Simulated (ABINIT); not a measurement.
Here is an ABINIT 10.8.3 (patched build) calculation.

File run.abi:

```
# Pseudopotentials
pp_dirpath "./"
pseudos "Hf.upf, S.upf"

# Structure
acell 3.63966418 3.63966418 6.05556247 Angstrom
rprim
     1.0000000000     0.0000000000     0.0000000000
    -0.5000000000     0.8660254038     0.0000000000
     0.0000000000     0.0000000000     1.0000000000
ntypat 2
znucl 72 16
natom 3
typat 1 2 2
xred
     0.0000000000     0.0000000000     0.0000000000
     0.3333333333     0.6666666667     0.2360479500
     0.6666666667     0.3333333333     0.7639520500

# Plane-wave basis
ecut 25.0

# k points
kptopt 1
ngkpt 6 6 4
nshiftk 1
shiftk 0.0 0.0 0.0

# Exchange and correlation
ixc 7

# Bands and occupations
nband 16
occopt 3
tsmear 0.05 eV

# SCF cycle
nstep 100
tolvrs 1.0e-10

# Output
iomode 3
prtwf 0
prteig 0
prtebands 0
enunit 1
prtden 1
prtvha 1
prtvclmb 1
prtpot 1
prtelf 1
```

Potentials or basis: PseudoDojo NC SR LDA v0.4.1 standard.

Launch:

```console
$ abinit run.abi > log 2>&1
```

**Question.** Estimate the band gap on the k mesh.

**Answer.** 1.07 eV, indirect (least direct gap 1.84 eV).

**Question.** What does it give for the largest force?

**Answer.** 0.311 eV/Å.

Forces on the atoms (eV/Å):
```
Hf   0.000  0.000  0.000
S    0.000  0.000 -0.311
S    0.000  0.000  0.311
```

Caveat: spin-orbit coupling is left out, which moves the levels of the heavy elements. A hybrid or GW would open this gap; LDA tends to underestimate it.

Time and hardware: the LDA single point behind this (3 atoms in its input) needed 41 s of wall time on one thread of Arm Neoverse V1. The host was shared with other jobs, which can slow a run.
